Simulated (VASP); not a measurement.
## SrSnP: elastic constants with PBEsol

The system is SrSnP.

```
CELL_PARAMETERS angstrom
4.32403 0.00000 0.00000
0.00000 4.32403 0.00000
0.00000 0.00000 8.90052
ATOMIC_POSITIONS crystal
Sr 0.00000 0.50000 0.66730
Sr 0.50000 0.00000 0.33270
Sn 0.50000 0.00000 0.94805
Sn 0.00000 0.50000 0.05195
P 0.00000 0.50000 0.32816
P 0.50000 0.00000 0.67184
```

The cell is a database's computed one.

```json
{
  "Program": "VASP 6.6.1",
  "Task": "elastic constants",
  "Functional": "PBEsol",
  "Potentials or basis": "VASP PAW PBE potentials, release 64 (Sr_sv, Sn_d, P)",
  "Cutoff": "600 eV",
  "k mesh": "8 × 8 × 4",
  "Occupations": "gaussian, width 0.03 eV",
  "Spin": "no spin polarisation",
  "Ions in elastic constants": "relaxed",
  "Further INCAR settings": "ALGO = Normal; EDIFF = 1e-08; IBRION = 6; POTIM = 0.015; NSW = 1; ISIF = 3"
}
```

The voigt bulk modulus is 46 GPa and the highest phonon frequency at Γ, LO-TO splitting left out is 345 cm⁻¹.

Phonon frequencies in cm⁻¹ (negative: imaginary):
```
              q point                                                 frequencies
(0.000, 0.000, 0.000)  0 0 0 50 50 55 55 77 77 90 112 133 208 208 214 214 316 345
```

Elastic tensor in Voigt notation (GPa, in the Cartesian axes of the cell as first typed):
```
 71  53  14   0   0   0
 53  71  14   0   0   0
 14  14 111   0   0   0
  0   0   0  19   0   0
  0   0   0   0  19   0
  0   0   0   0   0  46
```

Clamped-ion elastic tensor (GPa):
```
 71  53  13   0   0   0
 53  71  13   0   0   0
 13  13 160   0   0   0
  0   0   0  21   0   0
  0   0   0   0  21   0
  0   0   0   0   0  46
```

It took 38 min on 2 MPI ranks on Intel(R) Xeon(R) 6975P-C (Granite Rapids), with other jobs on the host, peak memory 1.1 GiB a rank.

Caveat: the PAW data sets were made with another functional, which shifts forces and pressure a little.
